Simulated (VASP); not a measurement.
Cd2SeS:

```
Cd Se S
1.0
     4.29765    0.00000    0.00000
    -2.14883    3.72188    0.00000
     0.00000    0.00000    7.00787
Cd Se S
2 1 1
Direct
  0.33333 0.66667 0.00964
  0.00000 0.00000 0.49023
  0.33333 0.66667 0.62575
  0.00000 0.00000 0.12238
```

The cell comes from a database or a generator and needn't be the stable form of this composition.

```yaml
Program: VASP 6.6.1
Task: relaxation of cell and atoms
Functional: LDA
Potentials_or_basis: VASP PAW LDA potentials, release 64 (Cd, Se, S)
Cutoff: 600 eV
k_mesh: 6 × 6 × 4
Occupations: gaussian, width 0.02 eV
Spin: no spin polarisation
```

At the start: pressure -4.5 GPa; volume 28.02 Å³/atom.

Problem. How do energy, volume and symmetry change on relaxing?

Solution. Over 13 steps the energy falls by 36.5 meV/atom and the volume is 25.64 Å³/atom (-8.5 %); space group P3m1 (No. 156, to 0.05 Å).

The path:
```tsv
step	energy change (eV)	largest force (eV/Å)	pressure (GPa)	volume (Å³)
1	0.0000	0.0225	-4.50	112.09
2	-0.1294	0.1009	1.85	99.79
3	-0.1452	0.0694	-0.02	102.59
4	-0.1451	0.0714	0.12	102.40
5	-0.1457	0.0420	-0.07	102.66
6	-0.1458	0.0358	-0.13	102.77
7	-0.1461	0.0211	0.00	102.57
8	-0.1461	0.0147	0.04	102.48
9	-0.1461	0.0131	0.04	102.47
10	-0.1461	0.0063	-0.01	102.54
11	-0.1461	0.0065	0.01	102.54
12	-0.1461	0.0066	0.00	102.55
13	-0.1461	0.0032	0.00	102.54
```

Final structure:
```xyz
4
Lattice="4.1692 0.0000 0.0000 -2.0846 3.6107 0.0000 0.0000 0.0000 6.8117" Properties=species:S:1:pos:R:3 pbc="T T T"
Cd    0.0000    2.4071    0.0728
Cd    0.0000    0.0000    3.3285
Se    0.0000    2.4071    4.2718
S     0.0000    0.0000    0.8280
```

Time and hardware: the LDA cell relaxation behind this (4 atoms in its input) took 2 min on 2 MPI ranks of Intel Xeon Platinum 8375C (Ice Lake). The command was `mpirun -np 2 vasp_std > vasp.out`. The host was shared, so the time is rough.
